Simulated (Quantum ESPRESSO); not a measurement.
# BaO (Fm-3m) in Quantum ESPRESSO: further runs

Aim: see how the results for BaO move with the level of theory and the settings. Levels: PBE, PBE+D3(BJ). Tasks: band structure, single point, equation of state.

Program: Quantum ESPRESSO 7.5. These are calculated values, not measurements. Logs are shortened: lines on timing, memory, paths and dates and some standing lists are left out, and cuts for length are marked.

**1. The structure**

The structure is cubic, space group Fm-3m (No. 225). The conventional cell has a = 5.500 Å, b = 5.500 Å, c = 5.500 Å, α = 90.00°, β = 90.00°, γ = 90.00°. Ba (site symmetry m-3m) has 6 O at 2.75 Å as nearest neighbours. Around O (site symmetry m-3m) lie 6 Ba at 2.75 Å.

**2. Band structure, PBE**

File pw.in:

```
&CONTROL
  calculation = 'scf'
  prefix = 'pwscf'
  outdir = './tmp'
  pseudo_dir = './pseudo'
  tprnfor = .true.
  tstress = .true.
  disk_io = 'low'
/
&SYSTEM
  ibrav = 0
  A = 3.8890873
  nat = 2
  ntyp = 2
  ecutwfc = 84
  nbnd = 14
  occupations = 'smearing'
  smearing = 'fd'
  degauss = 0.00367493
/
&ELECTRONS
  conv_thr = 4d-10
  electron_maxstep = 120
  mixing_beta = 0.5
/
ATOMIC_SPECIES
Ba   137.3270 Ba.upf
O     15.9990 O.upf
CELL_PARAMETERS alat
   0.0000000000    0.7071067806    0.7071067806
   0.7071067806    0.0000000000    0.7071067806
   0.7071067806    0.7071067806    0.0000000000
ATOMIC_POSITIONS alat
Ba     0.0000000000    0.0000000000    0.0000000000
O      0.7071067806    0.7071067806    0.7071067806
K_POINTS automatic
8 8 8 0 0 0
```

File bands.in:

```
&CONTROL
  calculation = 'bands'
  prefix = 'pwscf'
  outdir = './tmp'
  pseudo_dir = './pseudo'
  disk_io = 'low'
  verbosity = 'high'
/
&SYSTEM
  ibrav = 0
  A = 3.8890873
  nat = 2
  ntyp = 2
  ecutwfc = 84
  nbnd = 14
  occupations = 'smearing'
  smearing = 'fd'
  degauss = 0.00367493
/
&ELECTRONS
  conv_thr = 1d-08
  electron_maxstep = 120
  mixing_beta = 0.5
  diago_full_acc = .true.
/
ATOMIC_SPECIES
Ba   137.3270 Ba.upf
O     15.9990 O.upf
CELL_PARAMETERS alat
   0.0000000000    0.7071067806    0.7071067806
   0.7071067806    0.0000000000    0.7071067806
   0.7071067806    0.7071067806    0.0000000000
ATOMIC_POSITIONS alat
Ba     0.0000000000    0.0000000000    0.0000000000
O      0.7071067806    0.7071067806    0.7071067806
K_POINTS crystal
60
 0.0000000000  0.0000000000  0.0000000000 1
 0.0625000000  0.0000000000  0.0625000000 1
 0.1250000000  0.0000000000  0.1250000000 1
 0.1875000000  0.0000000000  0.1875000000 1
 0.2500000000  0.0000000000  0.2500000000 1
 0.3125000000  0.0000000000  0.3125000000 1
 0.3750000000  0.0000000000  0.3750000000 1
 0.4375000000  0.0000000000  0.4375000000 1
 0.5000000000  0.0000000000  0.5000000000 1
 0.5000000000  0.0625000000  0.5625000000 1
 0.5000000000  0.1250000000  0.6250000000 1
 0.5000000000  0.1875000000  0.6875000000 1
 0.5000000000  0.2500000000  0.7500000000 1
 0.4375000000  0.3125000000  0.7500000000 1
 0.3750000000  0.3750000000  0.7500000000 1
 0.3375000000  0.3375000000  0.6750000000 1
 0.3000000000  0.3000000000  0.6000000000 1
 0.2625000000  0.2625000000  0.5250000000 1
 0.2250000000  0.2250000000  0.4500000000 1
 0.1875000000  0.1875000000  0.3750000000 1
 0.1500000000  0.1500000000  0.3000000000 1
 0.1125000000  0.1125000000  0.2250000000 1
 0.0750000000  0.0750000000  0.1500000000 1
 0.0375000000  0.0375000000  0.0750000000 1
 0.0000000000  0.0000000000  0.0000000000 1
 0.0625000000  0.0625000000  0.0625000000 1
 0.1250000000  0.1250000000  0.1250000000 1
 0.1875000000  0.1875000000  0.1875000000 1
 0.2500000000  0.2500000000  0.2500000000 1
 0.3125000000  0.3125000000  0.3125000000 1
 0.3750000000  0.3750000000  0.3750000000 1
 0.4375000000  0.4375000000  0.4375000000 1
 0.5000000000  0.5000000000  0.5000000000 1
 0.5250000000  0.4500000000  0.5250000000 1
 0.5500000000  0.4000000000  0.5500000000 1
 0.5750000000  0.3500000000  0.5750000000 1
 0.6000000000  0.3000000000  0.6000000000 1
 0.6250000000  0.2500000000  0.6250000000 1
 0.5833333333  0.2500000000  0.6666666667 1
 0.5416666667  0.2500000000  0.7083333333 1
 0.5000000000  0.2500000000  0.7500000000 1
 0.5000000000  0.2857142857  0.7142857143 1
 0.5000000000  0.3214285714  0.6785714286 1
 0.5000000000  0.3571428571  0.6428571429 1
 0.5000000000  0.3928571429  0.6071428571 1
 0.5000000000  0.4285714286  0.5714285714 1
 0.5000000000  0.4642857143  0.5357142857 1
 0.5000000000  0.5000000000  0.5000000000 1
 0.4821428571  0.4821428571  0.5357142857 1
 0.4642857143  0.4642857143  0.5714285714 1
 0.4464285714  0.4464285714  0.6071428571 1
 0.4285714286  0.4285714286  0.6428571429 1
 0.4107142857  0.4107142857  0.6785714286 1
 0.3928571429  0.3928571429  0.7142857143 1
 0.3750000000  0.3750000000  0.7500000000 1
 0.6250000000  0.2500000000  0.6250000000 1
 0.5937500000  0.1875000000  0.5937500000 1
 0.5625000000  0.1250000000  0.5625000000 1
 0.5312500000  0.0625000000  0.5312500000 1
 0.5000000000  0.0000000000  0.5000000000 1
```

Potentials or basis: PseudoDojo 0.4.1 SR PBE standard.

Launch:

```
OMP_NUM_THREADS=1 pw.x -in pw.in > pw.out
OMP_NUM_THREADS=1 pw.x -in bands.in > bands.out
```

pw.out:

```text
This program is part of the open-source Quantum ESPRESSO suite
     for quantum simulation of materials; please cite
[... 9 lines left out ...]
     --------------------
     sticks:   dense  smooth     PW     G-vecs:    dense   smooth      PW
     Sum        1261    1261    367                29123    29123    4645

     Using Slab Decomposition

     bravais-lattice index     =            0
     lattice parameter (alat)  =       7.3493  a.u.
     unit-cell volume          =     280.6885 (a.u.)^3
     number of atoms/cell      =            2
     number of atomic types    =            2
     number of electrons       =        16.00
     number of Kohn-Sham states=           14
     kinetic-energy cutoff     =      84.0000  Ry
     charge density cutoff     =     336.0000  Ry
     scf convergence threshold =      4.0E-10
     mixing beta               =       0.5000
     number of iterations used =            8  plain     mixing
     Exchange-correlation= PBE
                           (   1   4   3   4   0   0   0)

     celldm(1)=   7.349310  celldm(2)=   0.000000  celldm(3)=   0.000000
     celldm(4)=   0.000000  celldm(5)=   0.000000  celldm(6)=   0.000000

     crystal axes: (cart. coord. in units of alat)
               a(1) = (   0.000000   0.707107   0.707107 )
               a(2) = (   0.707107   0.000000   0.707107 )
               a(3) = (   0.707107   0.707107   0.000000 )

     reciprocal axes: (cart. coord. in units 2 pi/alat)
               b(1) = ( -0.707107  0.707107  0.707107 )
               b(2) = (  0.707107 -0.707107  0.707107 )
               b(3) = (  0.707107  0.707107 -0.707107 )

     PseudoPot. # 1 for Ba read from file:
     Ba.upf
     Pseudo is Norm-conserving + core correction, Zval = 10.0
     Generated using ONCVPSP code by D. R. Hamann
     Using radial grid of 1958 points,  6 beta functions with:
                l(1) =   0
                l(2) =   0
                l(3) =   1
                l(4) =   1
                l(5) =   2
                l(6) =   2

     PseudoPot. # 2 for O  read from file:
     O.upf
     Pseudo is Norm-conserving + core correction, Zval =  6.0
     Generated using ONCVPSP code by D. R. Hamann
     Using radial grid of  936 points,  5 beta functions with:
                l(1) =   0
                l(2) =   0
                l(3) =   1
                l(4) =   1
                l(5) =   2

     atomic species   valence    mass     pseudopotential
     Ba               10.00   137.32700     Ba( 1.00)
     O                 6.00    15.99900     O ( 1.00)

     48 Sym. Ops., with inversion, found

   Cartesian axes

     site n.     atom                  positions (alat units)
         1        Ba     tau(   1) = (   0.0000000   0.0000000   0.0000000  )
         2        O      tau(   2) = (   0.7071068   0.7071068   0.7071068  )

     number of k points=    29  Fermi-Dirac smearing, width (Ry)=  0.0037
                       cart. coord. in units 2pi/alat
        k(    1) = (   0.0000000   0.0000000   0.0000000), wk =   0.0039062
        k(    2) = (   0.0883883   0.0883883  -0.0883883), wk =   0.0312500
        k(    3) = (   0.1767767   0.1767767  -0.1767767), wk =   0.0312500
        k(    4) = (   0.2651650   0.2651650  -0.2651650), wk =   0.0312500
        k(    5) = (  -0.3535534  -0.3535534   0.3535534), wk =   0.0156250
        k(    6) = (   0.1767767   0.0000000   0.0000000), wk =   0.0234375
[... 21 lines left out ...]
        k(   28) = (  -0.7071068   0.1767767   0.0000000), wk =   0.0468750
        k(   29) = (  -0.7071068   0.3535534   0.0000000), wk =   0.0234375

     Dense  grid:    29123 G-vectors     FFT dimensions: (  45,  45,  45)

     Initial potential from superposition of free atoms

     starting charge      15.9834, renormalised to      16.0000
     Starting wfcs are    9 randomized atomic wfcs +    5 random wfcs

     Self-consistent Calculation

     iteration #  1     ecut=    84.00 Ry     beta= 0.50
     Davidson diagonalization with overlap
[... 54 lines left out ...]

   -16.8083  -6.3798  -1.5869  -1.5746  -1.4382   7.5029   8.2526   8.3274
    12.7319  14.1805  15.0642  15.1075  16.8231  17.6272

          k = 0.3536 0.1768-0.1768 (  3654 PWs)   bands (ev):
[... 11 lines left out ...]
   -16.6605  -6.7520  -1.8494  -1.5882  -1.5225   7.1296   7.4664   7.8880
    13.8247  15.3155  15.9145  17.0445  18.9960  19.7559

          k =-0.0884-0.2652 0.2652 (  3651 PWs)   bands (ev):

   -16.7418  -6.5654  -1.7749  -1.4980  -1.4367   7.3143   7.5913   8.2713
    13.3676  14.9058  14.9219  15.9625  18.1246  18.1418

          k = 0.0000-0.1768 0.1768 (  3665 PWs)   bands (ev):

   -16.8397  -6.3302  -1.5962  -1.4294  -1.3905   7.7314   7.9340   8.4840
    13.2437  13.9321  14.1760  14.9165  16.8160  17.1813

          k = 0.3536 0.0000 0.0000 (  3615 PWs)   bands (ev):

   -16.7599  -6.3803  -1.7133  -1.7133  -1.6781   7.5467   8.5552   8.5552
    11.9142  14.3127  15.9212  15.9212  16.7988  17.9504

          k = 0.4419 0.0884-0.0884 (  3633 PWs)   bands (ev):

   -16.6825  -6.4650  -2.0274  -1.8051  -1.7950   7.8054   8.3497   8.4274
    11.8551  15.0546  16.5661  16.7231  17.7010  18.5191

          k =-0.1768-0.5303 0.5303 (  3649 PWs)   bands (ev):

   -16.6208  -6.5778  -2.2952  -1.8110  -1.7772   7.8686   8.0774   8.1698
    12.5708  15.4226  16.5762  17.0776  18.8778  20.1026

          k =-0.0884-0.4419 0.4419 (  3657 PWs)   bands (ev):

   -16.6130  -6.6482  -2.3441  -1.7263  -1.6685   7.4678   7.7258   8.4662
    13.7257  14.5896  16.6068  16.7242  18.9568  20.4696

          k = 0.0000-0.3536 0.3536 (  3651 PWs)   bands (ev):

   -16.6639  -6.6412  -2.1364  -1.5970  -1.5267   7.2634   7.5322   8.5400
    13.7013  14.7497  15.6226  16.3072  18.6983  20.2734

          k = 0.5303 0.0000-0.0000 (  3627 PWs)   bands (ev):

   -16.6350  -6.3571  -2.4923  -1.9263  -1.9263   8.3407   8.6826   8.6826
    11.1663  15.0400  17.5705  17.8316  17.8316  18.0783

          k =-0.0884-0.6187 0.6187 (  3649 PWs)   bands (ev):

   -16.5945  -6.3612  -2.7686  -1.9551  -1.9452   8.4818   8.5556   8.7405
    11.3705  15.4201  16.8853  17.9104  18.5080  20.0204

          k =-0.0000-0.5303 0.5303 (  3644 PWs)   bands (ev):

   -16.5854  -6.4833  -2.7146  -1.8759  -1.8424   7.9798   8.1625   8.8132
    12.3633  15.5590  16.0891  17.6401  18.6012  20.6397

          k =-0.7071 0.0000 0.0000 (  3612 PWs)   bands (ev):

   -16.5834  -6.2645  -2.9575  -2.0117  -2.0117   8.7552   8.7552   8.9687
    10.9068  15.0539  17.9840  18.3799  18.8507  18.8507

          k = 0.3536 0.1768-0.0000 (  3648 PWs)   bands (ev):

   -16.7309  -6.5013  -1.8423  -1.6464  -1.5418   7.4543   7.8923   8.5125
    12.5659  14.7656  15.6291  16.0265  17.6676  18.3962

          k =-0.2652-0.4419 0.6187 (  3647 PWs)   bands (ev):
[... 16 lines left out ...]
   -16.5902  -6.5102  -2.5481  -2.2104  -1.5583   7.6619   8.4911   8.6024
    12.7252  14.8134  16.1333  17.9994  18.8298  20.9120

          k =-0.0000-0.3536 0.5303 (  3651 PWs)   bands (ev):

   -16.6017  -6.5770  -2.4092  -2.1348  -1.4892   7.4583   8.1110   8.6700
    13.7002  14.0002  16.3375  17.4051  18.8210  20.5135

          k =-0.7071 0.1768 0.0000 (  3642 PWs)   bands (ev):

   -16.5804  -6.3745  -2.8340  -2.1677  -1.7395   8.1225   8.7003   8.8909
    11.6772  15.5531  16.0353  18.3867  18.8621  20.7650

          k =-0.7071 0.3536 0.0000 (  3676 PWs)   bands (ev):

   -16.5775  -6.4759  -2.5168  -2.5168  -1.4625   7.5534   8.7441   8.7441
    13.5649  13.5649  15.9297  18.8720  18.8736  20.8883

     the Fermi energy is     9.9546 ev

!    total energy              =     -89.45897243 Ry
     estimated scf accuracy    <          7.7E-11 Ry
     smearing contrib. (-TS)   =      -0.00000000 Ry
     internal energy E=F+TS    =     -89.45897243 Ry

     The total energy is F=E-TS. E is the sum of the following terms:
     one-electron contribution =      -9.31702039 Ry
     hartree contribution      =      14.30048631 Ry
     xc contribution           =     -21.86730518 Ry
     ewald contribution        =     -72.57513316 Ry

     convergence has been achieved in  12 iterations

     Forces acting on atoms (cartesian axes, Ry/au):

     atom    1 type  1   force =     0.00000000    0.00000000   -0.00000000
     atom    2 type  2   force =    -0.00000000    0.00000000    0.00000000

     Total force =     0.000000     Total SCF correction =     0.000000

     Computing stress (Cartesian axis) and pressure

          total   stress  (Ry/bohr**3)                   (kbar)     P=       37.61
   0.00025567   0.00000000   0.00000000           37.61        0.00        0.00
   0.00000000   0.00025567  -0.00000000            0.00       37.61       -0.00
  -0.00000000  -0.00000000   0.00025567           -0.00       -0.00       37.61

=------------------------------------------------------------------------------=
   JOB DONE.
=------------------------------------------------------------------------------=
```

Run time: 64 s. Hardware: 1 thread of Arm Neoverse V1, shared host; peak memory 0.09 GiB.

What came out:

```yaml
Free_energy: -1217.1513 eV
Pressure: 3.8 GPa
Band_gap_on_the_k_mesh: 1.94 eV, direct
Band_gap_along_the_path: 1.94 eV, direct
```

Levels at the corners of the path, in eV from the valence-band top:
| point | band 5 | band 6 | band 7 | band 8 | band 9 | band 10 | band 11 | band 12 |
| --- | --- | --- | --- | --- | --- | --- | --- | --- |
| Γ | -10.36 | -0.44 | -0.44 | -0.44 | 3.66 | 4.70 | 4.70 | 4.70 |
| X | -10.98 | -0.21 | -0.21 | 0.00 | 1.94 | 6.09 | 9.02 | 9.41 |
| W | -10.43 | -1.42 | -0.22 | -0.22 | 4.60 | 4.60 | 6.96 | 9.90 |
| K | -10.81 | -0.99 | -0.81 | -0.16 | 3.39 | 6.59 | 7.12 | 8.67 |
| Γ | -10.36 | -0.44 | -0.44 | -0.44 | 3.66 | 4.70 | 4.70 | 4.70 |
| L | -10.49 | -2.06 | -1.57 | -1.57 | 4.96 | 7.24 | 7.24 | 8.19 |
| U | -10.81 | -0.99 | -0.81 | -0.16 | 3.39 | 6.59 | 7.12 | 8.67 |
| W | -10.43 | -1.42 | -0.22 | -0.22 | 4.60 | 4.60 | 6.96 | 9.90 |
| L | -10.49 | -2.06 | -1.57 | -1.57 | 4.96 | 7.24 | 7.24 | 8.19 |
| K | -10.81 | -0.99 | -0.81 | -0.16 | 3.39 | 6.59 | 7.12 | 8.67 |
| U | -10.81 | -0.99 | -0.81 | -0.16 | 3.39 | 6.59 | 7.12 | 8.67 |
| X | -10.98 | -0.21 | -0.21 | 0.00 | 1.94 | 6.09 | 9.02 | 9.41 |

Caveat: this release of the barium file is off; spin-orbit coupling is left out, which moves the levels of the heavy elements.

**3. Single point, PBE+D3(BJ), 19.55 Å³/atom**

File pw.in:

```
&CONTROL
  calculation = 'scf'
  prefix = 'pwscf'
  outdir = './tmp'
  pseudo_dir = './pseudo'
  tprnfor = .true.
  tstress = .true.
  disk_io = 'nowf'
/
&SYSTEM
  ibrav = 0
  nat = 2
  ntyp = 2
  ecutwfc = 84
  nbnd = 14
  occupations = 'smearing'
  smearing = 'fd'
  degauss = 0.00367493
  vdw_corr = 'grimme-d3'
  dftd3_version = 4
/
&ELECTRONS
  conv_thr = 4d-10
  electron_maxstep = 120
  mixing_beta = 0.5
/
ATOMIC_SPECIES
Ba   137.3270 Ba.upf
O     15.9990 O.upf
CELL_PARAMETERS angstrom
   0.0000000000    2.6938617990    2.6938617990
   2.6938617990    0.0000000000    2.6938617990
   2.6938617990    2.6938617990    0.0000000000
ATOMIC_POSITIONS crystal
Ba     0.0000000000    0.0000000000    0.0000000000
O      0.5000000000    0.5000000000    0.5000000000
K_POINTS automatic
8 8 8 0 0 0
```

Potentials or basis: PseudoDojo 0.4.1 SR PBE standard.

Launch:

```
OMP_NUM_THREADS=1 pw.x -in pw.in > pw.out
```

Run time: 32 s. Hardware: 1 thread of Arm Neoverse V1, shared host; peak memory 0.09 GiB.

It converged, with:

* Free energy: -1217.5163 eV
* Pressure: 7.9 GPa
* Band gap on the k mesh: 1.69 eV, direct

Caveat: this release of the barium file is off; spin-orbit coupling is left out, which moves the levels of the heavy elements.

[end of part 1 of 2]
